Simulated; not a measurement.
# SbPd (P6_3/mmc): reference runs

Reference runs on SbPd: the cell as given and a disturbed copy.

Program: an electronic-structure code. These are calculated values, not measurements. Logs are shortened: lines on timing, memory, paths and dates and some standing lists are left out, and cuts for length are marked.

## 1. The structure

It takes space group P6_3/mmc (No. 194, hexagonal). The conventional cell has a = 4.075 Å, b = 4.075 Å, c = 5.591 Å, α = 90.00°, β = 90.00°, γ = 120.00°. Around Sb (site symmetry -6m2) lie 6 Pd at 2.74 Å. Pd (site symmetry -3m) has 6 Sb at 2.74 Å and 2 Pd at 2.80 Å as nearest neighbours.

## 2. Single point, PBEsol

input.yaml

```yaml
crystal:
  lattice:
    - [4.0753, 0.0, 0.0]
    - [-2.03765, 3.529313328, 0.0]
    - [0.0, 0.0, 5.591]
  atoms:
    - { symbol: Sb, position: [0.6666666667, 0.3333333333, 0.75] }
    - { symbol: Sb, position: [0.3333333333, 0.6666666667, 0.25] }
    - { symbol: Pd, position: [0.0, 0.0, 0.5] }
    - { symbol: Pd, position: [0.0, 0.0, 0.0] }
hamiltonian:
  xc: pbesol
  pseudopotentials: { kind: paw }
kpoints:
  mp_grid: { grid: [8, 8, 5] }
scf:
  occupations: { method: fermi_dirac, width: 0.05 }
output:
  forces: true
  stress: true
  eigenvalues: true
```

Potentials or basis: built-in PAW.

Launch:

```bash
$ dft run input.yaml --threads 2 --pin off --max-ram 5632MiB --backend cpu --events-out ev --progress --plain --runs-dir out
```

Standard output:

```text
Warning: RAYON_NUM_THREADS=2 ignored (pool sized by the plan → 2); use --threads N
Engine: dft, x86_64-unknown-linux-gnu
Pseudopotentials: kind: paw
Pseudopotential: Sb, paw, valence charge 15, recommended cutoff 420 eV (normal), Sb.paw
Pseudopotential: Pd, paw, valence charge 18, recommended cutoff 420 eV (normal), Pd.paw
Functional definition: PBEsol
  exchange = pbesol_x
  correlation = pbesol_c
Crystal: 4 atoms, lattice volume = 80.415 Å³
Basis set: ecut = 420 eV, 1579 PW (Γ), exchange–correlation on 60×60×80 points (8 copies of the dense FFT grid, shifted against one another)
Bands: 40, of which v1, the nominal top of the filled ones, is band 33 counted from 1 (32 counted from 0)
Symmetry: 24 space group operations
Space group: P63/mmc (ITA 194), of the structure as read, at distance tolerance 4.3e-5 Å
k-points: 30 of 320
Non-local potential: Sb, projectors of the file, l = 0: 2, l = 1: 2, l = 2: 2, l = 3: 2
Non-local potential: Pd, projectors of the file, l = 0: 2, l = 1: 2, l = 2: 2, l = 3: 1
PAW form: soft (Blöchl's): semilocal exchange-correlation on the pseudo side does not see the compensation charge
PAW frozen core: Sb, regenerated for the run's functional, and the local potential with it (the file was generated under x = pbe(κ = 0.804, μ = 0.2195149727645171), c = pbe(β = 0.06672455060314922))
PAW frozen core: Pd, regenerated for the run's functional, and the local potential with it (the file was generated under x = pbe(κ = 0.804, μ = 0.2195149727645171), c = pbe(β = 0.06672455060314922))
PAW one-centre angular grid: Sb, 590 points (default); XC on 64 Gauss nodes
PAW one-centre angular grid: Pd, 590 points (default); XC on 64 Gauss nodes
Initial density: superposition of atomic densities (neutral atoms: chi_scale 0, normalization atom), corrected by the library's trained network
Initial wavefunctions: pseudopotential atomic-orbital guess
Functional: x = pbesol(κ = 0.804, μ = 0.12345679012345678), c = pbesol(β = 0.046)
SCF iter   1: F=—  HF=-26631.291913 eV  |F-HF|=—  |Δ(HF+E_count)|=         —  Δρ=6.43e-3  dr2=3.41e-2  ethr=1.77e-3  ⟨swp⟩=7.0  Hψ=4973  notcnv=0
preconditioner: auto → LDOS  [metal: Δε(μ)=0.051 eV  Ē_g=18.490 eV  σ=0.050 eV  W_gap=0.25  n_scr=22 (ndim 8)  ℏωp=29.3 eV  f_vac=0.012  D(μ)=2.73/eV (n_scr^D=22)  β→1.0]
SCF iter   2: F=—  HF=-26631.288577 eV  |F-HF|=—  |Δ(HF+E_count)|=   3.34e-3  Δρ=4.05e-3  dr2=9.75e-3  ethr=5.16e-5  ⟨swp⟩=2.1  Hψ=2526  notcnv=0  defer=50
SCF iter   3: F=—  HF=-26631.285103 eV  |F-HF|=—  |Δ(HF+E_count)|=   3.47e-3  Δρ=6.38e-4  dr2=3.58e-4  ethr=1.48e-5  ⟨swp⟩=2.0  Hψ=2190  notcnv=0  defer=50
SCF iter   4: F=—  HF=-26631.285044 eV  |F-HF|=—  |Δ(HF+E_count)|=   5.98e-5  Δρ=5.72e-5  dr2=3.44e-6  ethr=5.42e-7  ⟨swp⟩=2.0  Hψ=1511  notcnv=0  defer=50
SCF iter   5: F=—  HF=-26631.285056 eV  |F-HF|=—  |Δ(HF+E_count)|=   1.26e-5  Δρ=1.27e-5  dr2=1.09e-7  ethr=5.22e-9  ⟨swp⟩=2.2  Hψ=1716  notcnv=0  defer=50
SCF iter   6: F=-26631.285056 eV  HF=-26631.285056 eV  |F-HF|=1.34e-9  |Δ(HF+E_count)|=   2.06e-8  Δρ=1.96e-6  dr2=2.33e-9  ethr=1.52e-10  ⟨swp⟩=8.3  Hψ=4759  notcnv=0
SCF 1 converged in 6 iterations: F = -26631.285056 eV  dr2 = 2.33e-9
SCF converged after 6 iterations
Free energy (F): -26631.285056 eV
Harris-Foulkes:  -26631.285056 eV  (|F-HF|=1.34e-9)
Internal energy: -26631.264987 eV  (E = F + TS)
E sigma→0 (E₀):  -26631.275022 eV
Entropy (-TS):   -0.020069 eV (-5.017 meV/atom)
Fermi energy:    15.266770 eV
--- Per-component energies (eV) ---
  E_band       = -653.291369
  E_kinetic    = 1447.892758
  E_local      = -7297.362866  (includes V_loc(G=0)·N_el)
  E_nonlocal   = 1169.239780
  E_hartree    = 3150.117403
  E_xc         = -612.823693
  E_vxc        = -619.046879  (∫ρ·V_xc dr)
  E_paw        = -16373.056140  (= ΣΔE_a)
  E_vpaw       = -1654.248842  (= ΣTr[D̂ρ^β])
  E_aug_tail   = 0.000382  (compensation charges beyond the density's cutoff)
  E_ewald      = -8116.541374
  E_core_change = 1.268762  (= ΣΔE_core)
  E_smearing   = -0.020069  (= −TS)
  E_closure    = 0.000000  (closes the sum)
  Σ components = -26631.285056   (vs F -26631.285056, Δ=0.00e0)
--- Forces (eV/Å), atoms counted from 1 ---
  atom   1  Sb     0.00000000     0.00000000     0.00000000
  atom   2  Sb     0.00000000    -0.00000000     0.00000000
  atom   3  Pd     0.00000000    -0.00000000    -0.00000000
  atom   4  Pd     0.00000000     0.00000000     0.00000000
  max |Σ_I F_I| component: 4.21e-30 eV/Å
--- Stress (GPa, compression-positive) ---
        0.783913       0.000000       0.000000
        0.000000       0.783913       0.000000
        0.000000       0.000000      -0.109391
  P = ⅓ Tr σ = 0.4861 GPa (4.861 kbar)
--- Band table (eV; the first three rows and the last of 30) ---
  k-point 0: bands = ["-69.5823", "-69.5671", "-35.4289", "-35.3679", "-35.3679", "-35.3493", "-35.3493", "-35.2387", "-13.9594", "-13.9594", "-13.9388", "-13.9359", "-13.9307", "-13.9307", "-13.9257", "-13.9257", "-13.9255", "-13.9255", "3.0760", "6.4571", "9.0546", "9.9854", "9.9854", "10.4536", "11.3505", "11.3505", "11.8587", "11.8587", "12.8952", "12.8952", "15.1591", "15.8341", "15.8341", "17.9018", "18.3438", "18.4511", "18.4511", "20.7835", "21.2350", "21.2350"]
  k-point 1: bands = ["-69.5808", "-69.5686", "-35.4109", "-35.3661", "-35.3661", "-35.3511", "-35.3511", "-35.2571", "-13.9568", "-13.9568", "-13.9385", "-13.9362", "-13.9338", "-13.9338", "-13.9255", "-13.9255", "-13.9251", "-13.9251", "3.2638", "5.7633", "9.8650", "10.1254", "10.1254", "10.6382", "11.4532", "11.4532", "11.6363", "11.6363", "12.6260", "12.6260", "14.7801", "16.2811", "16.2811", "16.9348", "18.3327", "18.3327", "18.8105", "21.2782", "21.2782", "21.3689"]
  k-point 2: bands = ["-69.5771", "-69.5724", "-35.3637", "-35.3615", "-35.3615", "-35.3557", "-35.3557", "-35.3049", "-13.9498", "-13.9498", "-13.9411", "-13.9411", "-13.9377", "-13.9368", "-13.9253", "-13.9253", "-13.9250", "-13.9250", "3.8154", "4.6892", "10.5230", "10.5230", "10.9619", "11.0413", "11.0941", "11.0941", "11.7407", "11.7407", "12.1580", "12.1580", "14.4376", "15.3411", "17.1609", "17.1609", "17.9191", "17.9191", "19.9145", "21.3365", "21.5132", "21.5132"]
  k-point 29: bands = ["-69.5770", "-69.5723", "-35.3636", "-35.3633", "-35.3629", "-35.3577", "-35.3571", "-35.3047", "-13.9520", "-13.9503", "-13.9501", "-13.9377", "-13.9284", "-13.9261", "-13.9235", "-13.9223", "-13.9213", "-13.9194", "5.4841", "5.5203", "9.6136", "9.7894", "10.3711", "10.8231", "11.0767", "11.4472", "11.8566", "12.0688", "12.1370", "12.3898", "12.8237", "13.0136", "13.5193", "14.0369", "18.2426", "18.8225", "21.1492", "21.8871", "22.1672", "22.7622"]
```

Run time: 2.2 s. Hardware: 2 threads of AMD EPYC 7R13 (Zen 3), shared host; peak memory 0.45 GiB.

Results:

* Free energy: -26631.2851 eV
* Pressure: 0.5 GPa
* Band gap on the k mesh: none (metal or under the smearing width)

Stress tensor (GPa, compression positive):
```
 0.78  0.00  0.00
 0.00  0.78  0.00
 0.00  0.00 -0.11
```

Caveat: the PAW data sets come from PBE, with cores solved anew for the run's functional, which leaves a small shift of forces and pressure. Spin-orbit coupling is left out, which matters for the levels of Sb.

## 3. Single point, PBEsol (atoms moved at random, drawn with an rms of 0.05 Å)

input.yaml

```yaml
crystal:
  lattice:
    - [4.0753, 0.0, 0.0]
    - [-2.03765, 3.529313328, 0.0]
    - [0.0, 0.0, 5.591]
  atoms:
    - { symbol: Sb, position: [0.660919, 0.326816, 0.75564] }
    - { symbol: Sb, position: [0.326541, 0.658662, 0.245121] }
    - { symbol: Pd, position: [-0.001279, -0.0086, 0.504443] }
    - { symbol: Pd, position: [0.002839, 0.003672, 0.005743] }
hamiltonian:
  xc: pbesol
  pseudopotentials: { kind: paw }
kpoints:
  mp_grid: { grid: [8, 8, 5] }
scf:
  occupations: { method: fermi_dirac, width: 0.05 }
output:
  forces: true
  stress: true
  eigenvalues: true
```

Potentials or basis: built-in PAW.

Launch:

```bash
$ dft run input.yaml --threads 2 --pin off --max-ram 5632MiB --backend cpu --events-out ev --progress --plain --runs-dir out
```

Standard output:

```text
Warning: RAYON_NUM_THREADS=2 ignored (pool sized by the plan → 2); use --threads N
[... 7 set-up lines as earlier in the session ...]
Crystal: 4 atoms, lattice volume = 80.415 Å³
Basis set: ecut = 420 eV, 1579 PW (Γ), exchange–correlation on 60×60×80 points (8 copies of the dense FFT grid, shifted against one another)
Bands: 40, of which v1, the nominal top of the filled ones, is band 33 counted from 1 (32 counted from 0)
Symmetry: 1 space group operations
Space group: P1 (ITA 1), of the structure as read, at distance tolerance 4.3e-5 Å
k-points: 162 of 320 (time reversal used)
[... 10 set-up lines as earlier in the session ...]
SCF iter   1: F=—  HF=-26631.277121 eV  |F-HF|=—  |Δ(HF+E_count)|=         —  Δρ=6.46e-3  dr2=3.46e-2  ethr=1.77e-3  ⟨swp⟩=6.7  Hψ=26661  notcnv=0  defer=1
preconditioner: auto → LDOS  [metal: Δε(μ)=0.037 eV  Ē_g=18.491 eV  σ=0.050 eV  W_gap=0.18  n_scr=22 (ndim 8)  ℏωp=29.3 eV  f_vac=0.012  D(μ)=2.75/eV (n_scr^D=22)  β→1.0]
SCF iter   2: F=—  HF=-26631.273671 eV  |F-HF|=—  |Δ(HF+E_count)|=   3.45e-3  Δρ=4.04e-3  dr2=9.67e-3  ethr=5.24e-5  ⟨swp⟩=2.0  Hψ=13694  notcnv=0  defer=238
preconditioner: auto → Kerker (q_TF=auto, 2.640 Å⁻¹)  [metal: Δε(μ)=0.017 eV  Ē_g=18.560 eV  σ=0.050 eV  W_gap=0.08  n_scr=22 (ndim 8)  ℏωp=29.3 eV  f_vac=0.010  D(μ)=2.52/eV (n_scr^D=22)  β→0.5]
SCF iter   3: F=—  HF=-26631.270211 eV  |F-HF|=—  |Δ(HF+E_count)|=   3.46e-3  Δρ=7.00e-4  dr2=3.58e-4  ethr=1.47e-5  ⟨swp⟩=2.6  Hψ=11045  notcnv=0  defer=238
SCF iter   4: F=—  HF=-26631.270145 eV  |F-HF|=—  |Δ(HF+E_count)|=   6.55e-5  Δρ=1.57e-4  dr2=3.54e-5  ethr=5.43e-7  ⟨swp⟩=2.5  Hψ=10455  notcnv=0  defer=238
SCF iter   5: F=—  HF=-26631.270149 eV  |F-HF|=—  |Δ(HF+E_count)|=   4.10e-6  Δρ=6.92e-5  dr2=5.30e-6  ethr=5.37e-8  ⟨swp⟩=2.2  Hψ=9079  notcnv=0  defer=238
SCF iter   6: F=—  HF=-26631.270150 eV  |F-HF|=—  |Δ(HF+E_count)|=   4.00e-7  Δρ=2.35e-5  dr2=5.64e-7  ethr=8.02e-9  ⟨swp⟩=2.1  Hψ=8549  notcnv=0  defer=238
SCF iter   7: F=-26631.270150 eV  HF=-26631.270150 eV  |F-HF|=1.79e-8  |Δ(HF+E_count)|=   3.74e-8  Δρ=6.60e-6  dr2=4.34e-8  ethr=1.52e-10  ⟨swp⟩=9.2  Hψ=27491  notcnv=0
SCF 1 converged in 7 iterations: F = -26631.270150 eV  dr2 = 4.34e-8
SCF converged after 7 iterations
Free energy (F): -26631.270150 eV
Harris-Foulkes:  -26631.270150 eV  (|F-HF|=1.79e-8)
Internal energy: -26631.249920 eV  (E = F + TS)
E sigma→0 (E₀):  -26631.260035 eV
Entropy (-TS):   -0.020229 eV (-5.057 meV/atom)
Fermi energy:    15.266302 eV
--- Per-component energies (eV) ---
  E_band       = -653.391899
  E_kinetic    = 1447.961862
  E_local      = -7300.300864  (includes V_loc(G=0)·N_el)
  E_nonlocal   = 1169.257559
  E_hartree    = 3151.514623
  E_xc         = -612.843301
  E_vxc        = -619.072712  (∫ρ·V_xc dr)
  E_paw        = -16373.073851  (= ΣΔE_a)
  E_vpaw       = -1654.277565  (= ΣTr[D̂ρ^β])
  E_aug_tail   = 0.000385  (compensation charges beyond the density's cutoff)
  E_ewald      = -8115.035095
  E_core_change = 1.268762  (= ΣΔE_core)
  E_smearing   = -0.020229  (= −TS)
  E_closure    = 0.000000  (closes the sum)
  Σ components = -26631.270150   (vs F -26631.270150, Δ=0.00e0)
--- Forces (eV/Å), atoms counted from 1 ---
  atom   1  Sb     0.10842195     0.08059297    -0.13272565
  atom   2  Sb     0.10885705     0.14881879     0.32043751
  atom   3  Pd    -0.11015224    -0.03539537    -0.03036624
  atom   4  Pd    -0.10713189    -0.19402160    -0.15734951
  max |Σ_I F_I| component: 5.20e-6 eV/Å
--- Stress (GPa, compression-positive) ---
        0.784075      -0.011260       0.012121
       -0.011260       1.074899       0.090693
        0.012121       0.090693      -0.037760
  P = ⅓ Tr σ = 0.6071 GPa (6.071 kbar)
--- Band table (eV; the first three rows and the last of 162) ---
  k-point 0: bands = ["-69.6461", "-69.5067", "-35.4493", "-35.4369", "-35.4325", "-35.2877", "-35.2854", "-35.2219", "-13.9606", "-13.9601", "-13.9407", "-13.9355", "-13.9323", "-13.9317", "-13.9279", "-13.9267", "-13.9236", "-13.9232", "3.0700", "6.4563", "9.0539", "9.9737", "9.9830", "10.4576", "11.3380", "11.3418", "11.8647", "11.8660", "12.8878", "12.8956", "15.1486", "15.8396", "15.8507", "17.8540", "18.3365", "18.4569", "18.4969", "20.7743", "21.2306", "21.2547"]
  k-point 1: bands = ["-69.6460", "-69.5069", "-35.4378", "-35.4337", "-35.4323", "-35.2879", "-35.2856", "-35.2367", "-13.9580", "-13.9576", "-13.9406", "-13.9358", "-13.9348", "-13.9345", "-13.9275", "-13.9265", "-13.9237", "-13.9233", "3.2566", "5.7655", "9.8532", "10.1125", "10.1249", "10.6442", "11.4336", "11.4380", "11.6503", "11.6519", "12.6218", "12.6293", "14.7791", "16.2778", "16.2921", "16.9321", "18.3134", "18.3337", "18.8298", "21.2585", "21.2878", "21.3822"]
  k-point 2: bands = ["-69.6458", "-69.5071", "-35.4367", "-35.4319", "-35.4047", "-35.2882", "-35.2859", "-35.2670", "-13.9514", "-13.9510", "-13.9419", "-13.9417", "-13.9400", "-13.9354", "-13.9271", "-13.9263", "-13.9238", "-13.9235", "3.7984", "4.7024", "10.4901", "10.4998", "10.9148", "11.0703", "11.1117", "11.1253", "11.7285", "11.7317", "12.1678", "12.1699", "14.4409", "15.3434", "17.1567", "17.1656", "17.9156", "17.9193", "19.9156", "21.3242", "21.5093", "21.5236"]
  k-point 161: bands = ["-69.6457", "-69.5070", "-35.4383", "-35.4336", "-35.4044", "-35.2896", "-35.2877", "-35.2668", "-13.9552", "-13.9501", "-13.9494", "-13.9403", "-13.9355", "-13.9283", "-13.9250", "-13.9207", "-13.9186", "-13.9157", "5.3619", "5.3958", "9.1450", "9.6149", "10.5858", "11.0578", "11.1766", "11.5767", "12.0181", "12.1165", "12.3338", "12.3447", "12.4371", "12.6769", "15.0446", "16.4287", "16.4927", "17.6677", "19.0858", "20.0659", "22.7155", "22.7656"]
```

Run time: 16 s. Hardware: 2 threads of AMD EPYC 7R13 (Zen 3), shared host; peak memory 0.65 GiB.

What came out:

```
Free energy            : -26631.2701 eV
Pressure               : 0.6 GPa
Largest force          : 0.370 eV/Å
Band gap on the k mesh : none (metal or under the smearing width)
```

Forces in eV/Å, atoms in the order of the input:
```
Sb   0.108  0.081 -0.133
Sb   0.109  0.149  0.320
Pd  -0.110 -0.035 -0.030
Pd  -0.107 -0.194 -0.157
```

Levels at points of the mesh, in eV from the Fermi level:
```csv
k point,band 29,band 30,band 31,band 32,band 33,band 34,band 35,band 36,band 37,band 38
"(0.00, 0.00, 0.00)",-2.38,-2.37,-0.12,0.57,0.58,2.59,3.07,3.19,3.23,5.51
"(0.00, -0.50, 0.00)",-2.90,-2.53,-2.35,-2.34,-2.30,-0.71,1.56,4.00,4.39,4.88
"(-0.50, 0.00, 0.00)",-2.89,-2.53,-2.37,-2.31,-2.30,-0.71,1.56,4.02,4.39,4.88
"(-0.50, -0.50, 0.00)",-2.88,-2.53,-2.37,-2.30,-2.30,-0.71,1.56,4.01,4.39,4.89
```

Caveat: the PAW data sets come from PBE, with cores solved anew for the run's functional, which leaves a small shift of forces and pressure.
